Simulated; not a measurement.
Does relaxation matter for the field gradients of PbF2?

Start: a COD entry, atoms as given.

Space group Pnma (No. 62); a = 6.4400, b = 3.8990, c = 7.6510 Å.

| site | Wyckoff | site symmetry | x | y | z |
| --- | --- | --- | --- | --- | --- |
| Pb | 4c | .m. | 0.2527 | 0.2500 | 0.1042 |
| F5 | 4c | .m. | 0.8623 | 0.2500 | 0.0631 |
| F9 | 4c | .m. | 0.4662 | 0.2500 | 0.8457 |

One atom of each set is listed.

The numbers come from a DFT calculation (PBE, plane waves and PAW, scalar-relativistic, 420 eV cutoff, Γ-centred 3×5×3 k-points, Fermi–Dirac smearing 0.02 eV).

The largest force at the start is 0.15 eV/Å. Relaxing the ions at fixed cell moves them by 0.058 Å at most (atom 9, F) and 0.042 Å rms. End positions:

Pb (0.2557, 0.2500, 0.1050)
F5 (0.8592, 0.2500, 0.0675)
F9 (0.4750, 0.2500, 0.8440)

| site | moved (Å) | first shell before | first shell after | V_zz before (10²¹ V/m²) | η before |
| --- | --- | --- | --- | --- | --- |
| Pb | 0.020 | 9 F at 2.41–3.03 Å | 9 F at 2.45–3.06 Å | -5.40 | 0.12 |
| F5 | 0.039 | 4 Pb at 2.45–2.64 Å | 4 Pb at 2.47–2.59 Å | -2.21 | 0.33 |
| F9 | 0.058 | 5 Pb at 2.41–3.03 Å | 5 Pb at 2.45–3.06 Å | 1.45 | 0.34 |

Q: What are V_zz and η after the relaxation?

A: 

```json
{"site": "Pb", "V_zz after": "-3.91", "η after": "0.49", "change of V_zz": "+1.49"}
{"site": "F5", "V_zz after": "-1.86", "η after": "0.49", "change of V_zz": "+0.35"}
{"site": "F9", "V_zz after": "1.05", "η after": "0.93", "change of V_zz": "-0.40"}
```

The largest change of V_zz is on Pb, from -5.40 to -3.91. In per cent, |V_zz| changes by -27 on Pb, -27 to -16 on F (all sites that start above 0.5). Where |V_zz| stays above 0.1, η moves most on F9, from 0.34 to 0.93.

Spin–orbit coupling is left out, which by the program's warning shifts gradients at and beside heavy atoms such as Pb by some per cent, and by up to a factor of two.

Time and hardware: of two timed runs behind this (inputs of 12 atoms), the shorter took 15 s of wall time and the longer 48 s, on one thread of Intel Xeon Platinum 8259CL (Skylake/Cascade Lake). Launch command: `dft run input.yaml --threads 1 --pin off --max-ram 2560MiB --backend cpu --events-out ev --progress --plain --runs-dir out`. The hosts were shared with other jobs. The program was a development build.
